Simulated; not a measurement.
# Te2Au (C2/m): further runs, part 2 of 2

The steps go on from the part before.

## Step 4: Projected density of states, PBEsol+U

The input, input.yaml:

```yaml
crystal:
  lattice:
    - [3.59735, -2.2073, 0.0]
    - [3.59735, 2.2073, 0.0]
    - [-0.0033627501, 0.0, 5.0702988849]
  atoms:
    - { symbol: Au, position: [0.0, 0.0, 0.0] }
    - { symbol: Te, position: [0.31065, 0.31065, 0.71167] }
    - { symbol: Te, position: [0.68935, 0.68935, 0.28833] }
hamiltonian:
  xc: pbesol
  pseudopotentials: { kind: paw }
  hubbard: { sites: [{ species: Au, l: d, u_eff: 8.0 }] }
kpoints:
  mp_grid: { grid: [7, 7, 5] }
scf:
  occupations: { method: fermi_dirac, width: 0.05 }
  n_extra_bands: 7
output:
  forces: true
  stress: true
  eigenvalues: true
  dos: { projected: true, de: 0.05, nscf_kmesh: { grid: [11, 11, 8] } }
  write_density: true
  write_potential: true
  elf: true
  volumetric_format: npy
```

Potentials or basis: built-in PAW.

The run is started by

```bash
$ dft run input.yaml --threads 2 --pin off --max-ram 5632MiB --backend cpu --events-out ev --progress --plain --runs-dir out
```

What it wrote:

```text
Warning: RAYON_NUM_THREADS=2 ignored (pool sized by the plan → 2); use --threads N
Au: projections on atomic orbitals take those of the free atom [Kr 4d10 4f14] 5s2 5p6 5d10 6s1, of charge +0.00 (hamiltonian.pseudopotentials.projection_atoms); the dataset's partial waves leave at most 9.9e-5 of an orbital's norm unspanned inside its sphere
Te: projections on atomic orbitals take those of the free atom [Kr] 4d10 5s2 5p4, of charge +0.00 (hamiltonian.pseudopotentials.projection_atoms); the dataset's partial waves leave at most 7.8e-6 of an orbital's norm unspanned inside its sphere
scf.n_extra_bands = 7 over 26 filled bands (N_el = 51.0): the run solves 33 bands
Engine: dft, aarch64-unknown-linux-gnu
Pseudopotentials: kind: paw
Pseudopotential: Au, paw, valence charge 19, recommended cutoff 420 eV (normal), Au.paw
Pseudopotential: Te, paw, valence charge 16, recommended cutoff 420 eV (normal), Te.paw
Functional definition: PBEsol
  exchange = pbesol_x
  correlation = pbesol_c
Crystal: 3 atoms, lattice volume = 80.521 Å³
Basis set: ecut = 420 eV, 1559 PW (Γ), exchange–correlation on 60×60×72 points (8 copies of the dense FFT grid, shifted against one another)
Bands: 33, of which v1, the nominal top of the filled ones, is band 26 counted from 1 (25 counted from 0)
Symmetry: 4 space group operations
Space group: C2/m (ITA 12), of the structure as read, at distance tolerance 4.3e-5 Å
k-points: 72 of 245
Non-local potential: Au, projectors of the file, l = 0: 3, l = 1: 2, l = 2: 2, l = 3: 1
Non-local potential: Te, projectors of the file, l = 0: 2, l = 1: 2, l = 2: 2, l = 3: 2
PAW form: soft (Blöchl's): semilocal exchange-correlation on the pseudo side does not see the compensation charge
PAW frozen core: Au, regenerated for the run's functional, and the local potential with it (the file was generated under x = pbe(κ = 0.804, μ = 0.2195149727645171), c = pbe(β = 0.06672455060314922))
PAW frozen core: Te, regenerated for the run's functional, and the local potential with it (the file was generated under x = pbe(κ = 0.804, μ = 0.2195149727645171), c = pbe(β = 0.06672455060314922))
PAW one-centre angular grid: Au, 590 points (default); XC on 64 Gauss nodes
PAW one-centre angular grid: Te, 590 points (default); XC on 64 Gauss nodes
Initial density: superposition of atomic densities (chi_scale 0.1, normalization cell, long waves of neutral atoms under a Hubbard term (reshape's long-wave potential 0.01 eV rms, cloud 2.74 Å wide))
Initial wavefunctions: pseudopotential atomic-orbital guess
Functional: x = pbesol(κ = 0.804, μ = 0.12345679012345678), c = pbesol(β = 0.046)
SCF iter   1: F=—  HF=-26810.592983 eV  |F-HF|=—  |Δ(HF+E_count)|=         —  Δρ=6.23e-2  dr2=5.47e0  ethr=3.10e-3  ⟨swp⟩=7.0  Hψ=10550  notcnv=0  defer=14
preconditioner: auto → Kerker (q_TF=auto, 2.528 Å⁻¹)  [metal: Δε(μ)=0.054 eV  Ē_g=10.928 eV  σ=0.050 eV  W_gap=0.26  n_scr=22 (ndim 8)  ℏωp=19.8 eV  f_vac=0.004  D(μ)=1.59/eV (n_scr^D=8)]
[... 14 lines left out ...]
Internal energy: -26809.222630 eV  (E = F + TS)
E sigma→0 (E₀):  -26809.228206 eV
Entropy (-TS):   -0.011152 eV (-3.717 meV/atom)
Fermi energy:    11.670176 eV
--- Per-component energies (eV) ---
  E_band       = -840.216385
  E_kinetic    = 968.813783
  E_local      = -4743.052571  (includes V_loc(G=0)·N_el)
  E_nonlocal   = -538.017777
  E_hartree    = 2559.035014
  E_xc         = -473.497898
  E_vxc        = -483.129233  (∫ρ·V_xc dr)
  E_hubbard    = 0.802984  (on-site DFT+U / exact-exchange correction)
  E_vhub       = -37.559137  (the Hubbard potential's part of the band-sum identity)
  E_paw        = -18735.894917  (= ΣΔE_a)
  E_vpaw       = -1125.343671  (= ΣTr[D̂ρ^β])
  E_aug_tail   = 0.001061  (compensation charges beyond the density's cutoff)
  E_ewald      = -5848.471418
  E_core_change = 1.059109  (= ΣΔE_core)
  E_smearing   = -0.011152  (= −TS)
  E_closure    = -0.000000  (closes the sum)
  Σ components = -26809.233782   (vs F -26809.233782, Δ=0.00e0)
--- Forces (eV/Å), atoms counted from 1 ---
  atom   1  Au     0.00000000     0.00000000     0.00000000
  atom   2  Te     0.08355533     0.00000000    -0.50659060
  atom   3  Te    -0.08355533    -0.00000000     0.50659060
  max |Σ_I F_I| component: 1.39e-17 eV/Å
--- Stress (GPa, compression-positive) ---
        2.270545      -0.000000      -1.551112
       -0.000000      -2.701929      -0.000000
       -1.551112      -0.000000      -1.138414
  P = ⅓ Tr σ = -0.5233 GPa (-5.233 kbar)
--- Band table (eV; the first three rows and the last of 72) ---
  k-point 0: bands = ["-93.0196", "-44.5748", "-44.4242", "-44.4090", "-25.5652", "-25.5512", "-25.5363", "-25.5195", "-25.5137", "-25.5000", "-25.4976", "-25.4953", "-25.4887", "-25.4772", "-1.5634", "1.7494", "3.5797", "3.6879", "3.8055", "4.3304", "4.3420", "7.3246", "10.3325", "10.8981", "11.5326", "11.8296", "12.6174", "14.5966", "14.8348", "16.6763", "18.9122", "20.4026", "20.7514"]
  k-point 1: bands = ["-93.0196", "-44.5748", "-44.4242", "-44.4090", "-25.5634", "-25.5511", "-25.5363", "-25.5218", "-25.5123", "-25.5016", "-25.4980", "-25.4943", "-25.4874", "-25.4783", "-1.3719", "1.1544", "3.7089", "3.7583", "3.8981", "4.3273", "4.3485", "7.7617", "10.1265", "10.6894", "11.6437", "12.1327", "12.1837", "14.5173", "15.7577", "16.5351", "18.2251", "19.5321", "19.7023"]
  k-point 2: bands = ["-93.0196", "-44.5748", "-44.4242", "-44.4091", "-25.5601", "-25.5510", "-25.5363", "-25.5259", "-25.5094", "-25.5045", "-25.4986", "-25.4930", "-25.4853", "-25.4804", "-0.8375", "0.1681", "3.7436", "3.7880", "4.0824", "4.3036", "4.4035", "8.8723", "9.8701", "10.3353", "10.5090", "12.5748", "12.5790", "15.4837", "16.3892", "16.4524", "17.1653", "18.4610", "18.5603"]
  k-point 71: bands = ["-93.0196", "-44.5755", "-44.4245", "-44.4092", "-25.5591", "-25.5494", "-25.5374", "-25.5258", "-25.5067", "-25.5012", "-25.4953", "-25.4943", "-25.4859", "-25.4809", "-0.4231", "0.7414", "3.8740", "4.0830", "4.3960", "4.4971", "5.0302", "6.5928", "7.2863", "8.2461", "9.2975", "11.4546", "12.8297", "16.0126", "17.0320", "19.4414", "19.5764", "20.0806", "21.0765"]
Occupation matrices written to <dir>
```

rho_z.tsv:

```text
# z_ang	rho[e/angstrom^3]
# format = dft-planar-average/11
# lattice	3.597350000	-2.207300000	0.000000000
# lattice	3.597350000	2.207300000	0.000000000
# lattice	-0.003362750	0.000000000	5.070298885
# sites	3
# site	79	0.000000000	0.000000000	0.000000000
# site	52	2.232640387	0.000000000	3.608379607
# site	52	4.958696863	0.000000000	1.461919277
0.000000	1.138789e0
0.140842	1.085468e0
0.281683	9.457107e-1
0.422525	7.644368e-1
0.563367	5.890650e-1
0.704208	4.625658e-1
[... 28 lines left out ...]
4.788617	9.457107e-1
4.929458	1.085468e0
```

Wall time 20 s (2 threads of Arm Neoverse V2, shared host); peak memory 0.86 GiB.

What came out:

| Quantity | Value |
| --- | --- |
| Free energy | -26809.2338 eV |
| Pressure | -0.5 GPa |
| Largest force | 0.513 eV/Å |
| Band gap on the k mesh | none (metal or under the smearing width) |
| Density of states at the Fermi level | 1.35 states/eV per cell |

Forces in eV/Å, atoms in the order of the input:
```
Au   0.000  0.000  0.000
Te   0.084  0.000 -0.507
Te  -0.084  0.000  0.507
```

Stress tensor (GPa, compression positive):
```
 2.27  0.00 -1.55
 0.00 -2.70  0.00
-1.55  0.00 -1.14
```

States per cell in windows of 0.5 eV (zero at the Fermi level; states under -8 eV left out):
| from (eV) | total | Te 5p | Au 5d | Au 6s | Te 5s |
| --- | --- | --- | --- | --- | --- |
| -8.0 | 4.52 | 0.42 | 4.03 | 0.01 | 0.04 |
| -7.5 | 3.84 | 0.14 | 3.62 | 0.01 | 0.07 |
| -7.0 | 1.39 | 0.16 | 1.02 | 0.02 | 0.19 |
| -6.5 | 0.09 | 0.01 | 0.07 | 0.00 | 0.01 |
| -6.0 | 0.04 | 0.02 | 0.00 | 0.01 | 0.00 |
| -5.5 | 0.63 | 0.38 | 0.06 | 0.16 | 0.02 |
| -5.0 | 0.78 | 0.48 | 0.07 | 0.17 | 0.05 |
| -4.5 | 0.79 | 0.55 | 0.06 | 0.12 | 0.05 |
| -4.0 | 0.64 | 0.51 | 0.04 | 0.04 | 0.03 |
| -3.5 | 0.80 | 0.69 | 0.05 | 0.03 | 0.03 |
| -3.0 | 1.00 | 0.87 | 0.05 | 0.02 | 0.03 |
| -2.5 | 1.08 | 0.94 | 0.05 | 0.03 | 0.04 |
| -2.0 | 1.04 | 0.91 | 0.04 | 0.03 | 0.03 |
| -1.5 | 0.85 | 0.73 | 0.04 | 0.03 | 0.03 |
| -1.0 | 0.66 | 0.56 | 0.03 | 0.02 | 0.02 |
| -0.5 | 0.61 | 0.52 | 0.03 | 0.02 | 0.02 |
| 0.0 | 0.83 | 0.71 | 0.04 | 0.02 | 0.02 |
| 0.5 | 1.01 | 0.88 | 0.05 | 0.02 | 0.02 |
| 1.0 | 0.85 | 0.75 | 0.04 | 0.02 | 0.01 |
| 1.5 | 0.34 | 0.31 | 0.02 | 0.00 | 0.00 |
| 2.0 | 0.06 | 0.04 | 0.00 | 0.02 | 0.00 |
| 2.5 | 0.26 | 0.09 | 0.00 | 0.11 | 0.01 |
| 3.0 | 0.65 | 0.23 | 0.01 | 0.25 | 0.02 |
| 3.5 | 0.77 | 0.27 | 0.01 | 0.25 | 0.02 |
| 4.0 | 0.71 | 0.16 | 0.00 | 0.13 | 0.01 |
| 4.5 | 0.85 | 0.07 | 0.00 | 0.05 | 0.00 |
| 5.0 | 0.70 | 0.03 | 0.00 | 0.02 | 0.00 |
| 5.5 | 0.67 | 0.02 | 0.00 | 0.01 | 0.00 |
| 6.0 | 0.83 | 0.02 | 0.00 | 0.01 | 0.00 |
| 6.5 | 1.24 | 0.03 | 0.00 | 0.02 | 0.00 |
| 7.0 | 1.31 | 0.04 | 0.00 | 0.02 | 0.00 |
| 7.5 | 1.10 | 0.03 | 0.00 | 0.02 | 0.00 |

Eigenvalues of the final occupation matrices:
```tsv
site	spin	trace	eigenvalues
site 1	1	4.90	0.94 0.97 0.99 0.99 1.00
```

Caveat: U without spin polarisation on a metal has little footing; the PAW data sets come from PBE, with cores solved anew for the run's functional, which leaves a small shift of forces and pressure; the U is typed as a test and isn't derived for this compound; the density of states is complete only up to the lowest level of the last band computed. The run has no spin-orbit coupling, so splittings on Au, Te are missing.

## Step 5: Overview

| U | gap on the mesh (eV) | pressure (GPa) | largest force (eV/Å) |
| --- | --- | --- | --- |
| Au d U = 5 eV | none | -1.3 | 0.35 |
| Au d U = 6 eV | none | -1.0 | 0.41 |
| Au d U = 8 eV | none | -0.5 | 0.51 |

Alike in all rows: task projected density of states; level PBEsol+U; potentials or basis built-in PAW; no spin polarisation; cell as given; k mesh 7 × 7 × 5; cutoff (eV) 420; smearing fermi-dirac 0.05 eV.

Every run on the cell as given and a fine mesh finds a metal.

Caveats: U without spin polarisation on a metal has little footing; the PAW data sets come from PBE, with cores solved anew for the run's functional, which leaves a small shift of forces and pressure; the U is typed as a test and isn't derived for this compound; the density of states is complete only up to the lowest level of the last band computed.

Absolute energies hang on the potentials; compare differences alone.
